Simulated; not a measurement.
Runs of the program on CaCl2. Symmetry: P4_2/mnm, No. 136, tetragonal system. The conventional cell has a = 6.405 Å, b = 6.405 Å, c = 4.184 Å, α = 90.00°, β = 90.00°, γ = 90.00°. Ca (site symmetry mmm) has 6 Cl at 2.75 Å as nearest neighbours. Cl (site symmetry m2m) is surrounded by 3 Ca at 2.75 Å. The cell comes from a database or a generator and needn't be the stable form of this composition.

| task | level | cutoff (eV) | basis error allowed | gap on the mesh (eV) | pressure (GPa) | largest force (eV/Å) |
| --- | --- | --- | --- | --- | --- | --- |
| band structure | r2SCAN | 172 | 0.002 eV/atom | 5.92 | (b) | - |
| band structure | PBEsol | 172 | 0.002 eV/atom | 5.23 | -1.1 | 0.05 |
| single point | PBEsol | 187 | 0.001 eV/atom | 5.23 | -1.1 | 0.05 |
| band structure | LDA | 171 | 0.002 eV/atom | (a) | -2.8 | 0.08 |

Alike in all rows: potentials or basis all-electron LAPW, scalar-relativistic; no spin polarisation; cell as given; k mesh 4 × 4 × 7; smearing fermi-dirac 0.05 eV.

Estimate the missing entries.

(a) 5.05; (b) -0.2.

Caveats: an odd mesh through Γ misses points on the zone boundary, where band edges often lie (some runs).

Not every run made on this cell is shown here.

Wall time of the runs with 6 atoms in the input: PBEsol single point, 13 s; LDA band structure, 23 s; PBEsol band structure, 23 s; r2SCAN band structure, 24 s. They ran on 4 threads of AMD EPYC 7R43 (Zen 3) or Intel Xeon at 2.5 GHz (Skylake/Cascade Lake). This isn't a like-for-like benchmark. The hosts were shared, and the program was a development build.
